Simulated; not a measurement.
# Settings and field gradients in PdS₂

Cell: an entry of the Crystallography Open Database (COD).

Space group Pbca (No. 61); a = 5.4600, b = 5.5410, c = 7.5310 Å.

```csv
site,Wyckoff,site symmetry,x,y,z
Pd,4a,-1,0.0000,0.0000,0.0000
S,8c,1,0.1070,0.1120,0.4250
```

One atom of each set is listed.

Reference run. The numbers come from a DFT calculation (PBE, plane waves and PAW, scalar-relativistic, 420 eV cutoff, Γ-centred 6×6×5 k-points, Fermi–Dirac smearing 0.05 eV).

It gives V_zz (10²¹ V/m²) S 17.44 (η 0.62), Pd -7.10 (η 0.13). Each of these runs changes the input as listed (caps on SCF iterations aside):

A. scf.occupations.method: fermi_dirac → cold; scf.occupations.width: 0.05 → 0.1; hamiltonian.xc: pbe → r2scan; scf.occupations.width: 0.1 → not typed; scf.occupations.method: cold → tetrahedron
B. hamiltonian.hubbard: not typed → {sites: [{species: Pd, l: d, u_eff: 4.0}], double_counting: fll}

(1) How does each run end, and how far do the gradients move?

Results:

(1) 

```csv
run,S V_zz (η),Pd V_zz (η),"largest change of a gradient tensor, all atoms",note
A,18.15 (0.61),-7.44 (0.14),0.72,converged; another functional; cutoff taken 500 eV; a gap opens
B,17.92 (0.64),-6.71 (0.13),0.64,converged; a gap opens
```

Several of them move the gradients by like amounts.

Run A changes scf.occupations, hamiltonian.xc together, so the table can't tell their shares apart.

On the reference run: The calculated pressure of 7 GPa (PBE) comes partly from the unrelaxed atoms: it is 3.3 GPa once they are relaxed in the same cell. The largest force is 0.8 eV/Å, so the atoms aren't at the calculated equilibrium and relaxing them would move these values. With no gap above 0.1 eV, as in a metal, the gradients can converge slowly in k. Without spin–orbit coupling (the program notes it for Pd) the gradients can shift by some per cent, and by up to a factor of two, as the program warns. With these PAW files V_zz is typically within 2 to 3 % of all-electron values, but misses above 10 % occur on Pd. Semilocal functionals make gaps too small and can close them, so the real compound need not be a metal.

Timing: 4 timed runs behind this (inputs of 12 atoms) needed 59 s to 2.5 min of wall time each, on one thread of Arm Neoverse V2. Launch command: `dft run input.yaml --threads 1 --pin off --max-ram 2560MiB --backend cpu --events-out ev --progress --plain --runs-dir out`. The hosts were shared with other jobs. The program was a development build.
